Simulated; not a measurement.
Cell and atoms are relaxed with the symmetry kept. Start:

```xyz
5
Lattice="4.0484 0.0000 0.0000 0.0000 4.0484 0.0000 0.0000 0.0000 4.0484" Properties=species:S:1:pos:R:3 pbc="T T T"
Ba    2.0242    2.0242    2.0242
Mo    0.0000    0.0000    0.0000
O     0.0000    2.0242    0.0000
O     0.0000    0.0000    2.0242
O     2.0242    0.0000    0.0000
```

Computed with DFT PBE, scalar-relativistic, plane waves, PAW.

Cutoff 420 eV; k points 10×10×10 on the computed 5-atom cell (Γ-centred); Gaussian smearing, width 0.10 eV; no spin polarisation.

Task: What does it relax to?

Result: The volume increases by 0.11 Å³/atom to 13.38 Å³/atom, and the energy falls by 0.6 meV/atom. Final structure:
```cif
data_structure
_symmetry_space_group_name_H-M 'Pm-3m'
_symmetry_Int_Tables_number 221
_cell_length_a 4.0597
_cell_length_b 4.0597
_cell_length_c 4.0597
_cell_angle_alpha 90.000
_cell_angle_beta 90.000
_cell_angle_gamma 90.000
_cell_volume 66.91
loop_
_atom_site_label
_atom_site_type_symbol
_atom_site_symmetry_multiplicity
_atom_site_Wyckoff_symbol
_atom_site_fract_x
_atom_site_fract_y
_atom_site_fract_z
_atom_site_occupancy
Ba1 Ba 1 b 0.50000 0.50000 0.50000 1
Mo1 Mo 1 a 0.00000 0.00000 0.00000 1
O1 O 3 d 0.00000 0.50000 0.00000 1
```

 Spin polarisation was left out, and a magnetic state may lie lower.

Symmetry holds off the tilts and polar distortions that many cubic perovskites undergo.

Time and hardware: a run of the PBE cell relaxation behind this (5 atoms in its input) took 29 s (wall time) on one thread of Intel Xeon Platinum 8375C (Ice Lake). Command: `dft run input.yaml --threads 1 --pin off --max-ram 2560MiB --backend cpu --events-out ev --progress --plain --runs-dir out`. The host was shared, so the time is rough. The program was a development build.
